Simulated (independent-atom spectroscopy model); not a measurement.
## CaB₂Rh₂: neutron scattering length density

Material: CaB₂Rh₂, density 6.218 g/cm³ (from a cell in the Crystallography Open Database). Computed from tabulated neutron scattering lengths and cross sections; absorption goes as the wavelength, and magnetic scattering is left out. The compound holds a resonant absorber, so the scattering length and the 1/v rule are uncertain.

Wavelength 1.798 Å.

| Property | Result |
| --- | --- |
| Scattering length density | 3.79 × 10⁻⁶ Å⁻² |
| Absorption coefficient | 25.5 cm⁻¹ |
| Incoherent coefficient | 0.0567 cm⁻¹ |
| N × coherent cross section (no crystal structure) | 0.260 cm⁻¹ |
| 1/e length, absorption and incoherent | 0.391 mm |
| X-ray scattering length density at Cu Kα (rₑNΣf₁, Henke) | 47.6 × 10⁻⁶ Å⁻² |
